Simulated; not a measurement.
A crystal relaxed with r2SCAN has space group R-3m:H (No. 166) and a = 3.216 Å, c = 17.031 Å.

| atom | site | x | y | z |
| --- | --- | --- | --- | --- |
| Xx | 3b | 0.6667 | 0.3333 | 0.8333 |
| Cu | 3a | 0.0000 | 0.0000 | 0.0000 |
| O | 6c | 0.3333 | 0.6667 | 0.7736 |

With r2SCAN the gap is 2.47 eV and direct, at L. HSE06 gives an indirect gap of 3.60 eV, from H₀–L (0.10 of the way from H₀) to L; the least direct gap is 3.65 eV at L. Meshes: r2SCAN 10×10×10, HSE06 6×6×6. r2SCAN's ε∞ is 5.8 along x and y, 4.9 along z.

**Question.** Which element is Xx?
A. Lu
B. Sc
C. La
D. Y

**Answer.** B. Xx is Sc: a 4-atom cell of ScCuO₂ started from a crystallographic database. Sc has 6 O at 2.12 Å; Cu has 2 O at 1.82 Å; O has 1 Cu at 1.82 Å and 3 Sc at 2.12 Å.

(Simulation; spin polarisation is off.)

Timing: 8 timed runs behind this (inputs of 4 atoms) took 3.9 s to 5.1 min of wall time each (median 16 s), on 2 threads (processor not recorded). The program was a development build.
